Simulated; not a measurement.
Runs of the program on TaSb2. The structure is monoclinic, space group C2/m (No. 12). Conventional cell: a = 10.275 Å, b = 3.698 Å, c = 8.358 Å, α = 90.00°, β = 120.53°, γ = 90.00°. Ta (site symmetry m) has 8 Sb at 2.86 to 2.99 Å and 1 Ta at 3.11 Å as nearest neighbours. Around Sb (site symmetry m) lie 5 Ta at 2.92 to 2.99 Å and 3 Sb at 3.30 to 3.31 Å. Sb (site symmetry m) has 3 Sb at 2.79 to 3.06 Å and 3 Ta at 2.86 to 2.91 Å as nearest neighbours. The cell is a database's computed one.

```csv
level,U,hubbard projectors,double counting,gap on the mesh (eV),pressure (GPa),relaxed volume (Å³/atom)
LDA,-,-,-,none,0.0,21.67
PBEsol+U,Ta d U = 1 eV,ortho-atomic (the default),fll (the default),none,0.0,(d)
PBEsol+U,Ta d U = 5 eV,ortho-atomic (the default),fll (the default),none,0.0,(a)
PBEsol+U,Ta d U = 3 eV,ortho-atomic (the default),fll (the default),none,0.0,(c)
PBEsol+U,Ta d U = 4 eV,ortho-atomic (the default),fll (the default),none,0.0,22.39
RPBE,-,-,-,none,0.0,(b)
PBEsol,-,-,-,none,0.0,22.11
PBEsol+U,Ta d U = 2 eV,ortho-atomic (the default),fll (the default),none,0.0,22.23
PBEsol+U,Ta d U = 6 eV,ortho-atomic (the default),fll (the default),none,0.0,22.66
revPBE,-,-,-,none,0.0,23.34
BLYP,-,-,-,none,0.0,24.58
```

Alike in all rows: task relaxation of cell and atoms; potentials or basis built-in PAW; no spin polarisation; cell relaxed; k mesh 8 × 8 × 4; cutoff (eV) 420; smearing fermi-dirac 0.05 eV.

Problem. Estimate the missing entries.

Solution. (a) 22.50; (b) 23.47; (c) 22.30; (d) 22.17.

Caveats: the plane-wave basis is chosen anew once the cell has moved, so the energies of steps on either side of that aren't comparable; the PAW data sets come from PBE, with cores solved anew for the run's functional, which leaves a small shift of forces and pressure; U without spin polarisation on a metal has little footing (some runs); the U is typed as a test and isn't derived for this compound (some runs).

A k mesh can miss the band edges, and the runs leave out spin-orbit coupling on Sb, Ta.

A gap of «none» marks a metal or a gap under the smearing width.

Runs at the PBE level aren't shown here.

Wall time of the runs with 6 atoms in the input: BLYP cell relaxation, 2.3 min on one thread; PBEsol+U cell relaxation (6 runs), 2.3 to 4 min each on 1 to 2 threads; PBEsol cell relaxation, 2.8 min on one thread; RPBE cell relaxation, 2.8 min on one thread; revPBE cell relaxation, 2.9 min on one thread; LDA cell relaxation, 4.3 min on one thread. They ran on Intel Xeon Platinum 8175M (Skylake/Cascade Lake) or Intel Xeon at 2.3 GHz. Launch command of the longest: `dft run input.yaml --threads 1 --pin off --max-ram 3584MiB --backend cpu --events-out ev --progress --plain --runs-dir out`. This isn't a like-for-like benchmark. The hosts were shared, and the program was a development build.
